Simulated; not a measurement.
ZnCdSe2 (P3m1) from a database structure, relaxed with r2SCAN, was run in a PAW code under altered settings. All numbers are computed, without spin polarisation but where a row says otherwise.

```xyz
4
Lattice="4.1543 0.0000 0.0000 -2.0772 3.5978 0.0000 0.0000 0.0000 6.8822" Properties=species:S:1:pos:R:3 pbc="T T T"
Zn    0.0000    0.0000    0.0043
Cd    2.0772    1.1993    3.3973
Se    2.0772    1.1993    0.7513
Se    0.0000    0.0000    4.4361
```

The base run's other keys:
```yaml
kpoints:
  mp_grid: { grid: [6, 6, 4] }
hamiltonian:
  xc: r2scan
scf:
  occupations: { method: fixed }
  n_extra_bands: 5
```

It takes 8 iterations with 2599 plane waves at 500 eV and 24 k points, and leaves a mean stress of -0.01 GPa. The gap over this mesh is 1.236 eV. It ran on 4 threads of Arm Neoverse V2 (shared host).

Outcomes, with energy and stress as changes against the base:
```tsv
setting	outcome	ΔF (meV/atom)	Δ mean stress (GPa)	gap on the mesh (eV)	iterations	wall time
crystal.symmetry.detect: false	converged	0.0	0.00	1.236	8	16 s
hamiltonian.dispersion: d4	converged	-115	-0.66	1.236	8	5.5 s
scf.mixing.beta: 0.05	converged	0.0	0.00	1.236	9	5.8 s
scf.occupations: fermi_dirac 0.05	converged	0.0	0.00	1.236	8	5.5 s
scf.convergence.dr2_threshold: 1e-12	converged	0.0	0.00	1.236	14	8.1 s
hamiltonian.dispersion: rvv10	converged	–	-0.86	1.189	8	7.7 s
basis.ecutwfc: 500	converged	0.0	0.00	1.236	8	5.4 s
kpoints.mp_grid.shift: [0, 0, 0.5]	converged	-0.2	0.00	1.618	8	4.8 s
scf.mixing.beta: 1.0	converged	0.0	0.00	1.236	8	5.6 s
kpoints.mp_grid.grid: [3, 3, 3]	converged	+53	+0.50	1.218	8	2.3 s
basis.ecutrho_ratio: 8	converged	0.0	0.00	1.236	8	6.3 s
scf.mixing.beta: 5.0	refused	–	–	–	–	0.02 s
scf.max_iter: 1	not converged	–	–	–	1	2.5 s
```
A dash marks a value that wasn't obtained or can't be compared. Stress is positive in compression. The base took 6.9 s.

- hamiltonian.dispersion: d4. The free energy moves by -115 meV an atom, the mean stress by -0.66 GPa and the gap on the mesh by 0.000 eV (to 1.236). D4, pair terms with charge-dependent coefficients and a three-body term, adds to energy, forces and stress after the SCF and leaves the bands alone.
- hamiltonian.dispersion: rvv10. The mean stress moves by -0.86 GPa and the gap on the mesh by -0.047 eV (to 1.189).
- kpoints.mp_grid.shift: [0, 0, 0.5]. The free energy moves by -0.2 meV an atom, the mean stress by 0.00 GPa and the gap on the mesh by +0.382 eV (to 1.618). The gap changes mostly because other points are sampled; a mesh that misses a band edge overestimates it.
- kpoints.mp_grid.grid: [3, 3, 3]. The free energy moves by +53 meV an atom, the mean stress by +0.50 GPa and the gap on the mesh by -0.018 eV (to 1.218). The mesh is too coarse.
- scf.mixing.beta: 5.0. The program doesn't start. Error: invalid value for `scf.mixing.beta`: must be finite and in (0, 1]; got 5
- scf.max_iter: 1. No converged result was reached. It stopped after 1 iteration; the base needs 8. Nothing that it printed is a property of the solid. Error: did not converge after 1 iteration: dr2 = 5.47e-2 (threshold 1.00e-7), under the density mixer `msr1`, which `scf.mixing.algorithm: auto` chose by the deck's other keys (type `scf.mixing.algorithm: msr1` to keep it) […]

Within 1 meV an atom, 0.1 GPa and 0.005 eV of the base stay: crystal.symmetry.detect: false; scf.mixing.beta: 0.05; scf.occupations: fermi_dirac 0.05; scf.convergence.dr2_threshold: 1e-12; basis.ecutwfc: 500; scf.mixing.beta: 1.0; basis.ecutrho_ratio: 8.

Spin-orbit coupling is left out.
